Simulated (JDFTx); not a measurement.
A run of JDFTx 1.7.0 (patched build):

The input TiSe2.in:

```
include TiSe2.lattice
coords-type Lattice
include TiSe2.ionpos

ion-species pseudo/Se.upf
ion-species pseudo/Ti.upf
elec-cutoff 43 344
elec-ex-corr gga-PBEsol
kpoint-folding 9 9 5
elec-smearing Gauss 0.00091873305
elec-n-bands 30
electronic-SCF nIterations 100 energyDiffThreshold 1e-09
electronic-minimize nIterations 30 energyDiffThreshold 1e-7
converge-empty-states yes
forces-output-coords Cartesian

dump-name run.$VAR
dump End Ecomponents EigStats BandEigs Kpoints Forces Stress
```

Contents of TiSe2.lattice:

```
lattice \
    6.6820715767    -3.3410357883     0.0000000000 \
    0.0000000000     5.7868437353     0.0000000000 \
    0.0000000000     0.0000000000    11.3459156523
```

File TiSe2.ionpos:

```
ion Se     0.6666666667     0.3333333333     0.7448000000 1
ion Se     0.3333333333     0.6666666667     0.2552000000 1
ion Ti     0.0000000000     0.0000000000     0.0000000000 1
```

Potentials or basis: PseudoDojo-SR-PBEsol-0.4.1-standard with smoothed tails.

Command:

```console
$ jdftx -c 1 -i TiSe2.in -o TiSe2.out
```

Hardware: 1 thread of Arm Neoverse V2 (shared host).

Question: How long does it take, and how much memory?

Answer: It took 6.7 min on 1 thread of Arm Neoverse V2, with other jobs on the host, peak memory 0.44 GiB. Counts: scf iterations 17, bands 30, k points 50, plane waves 5908.
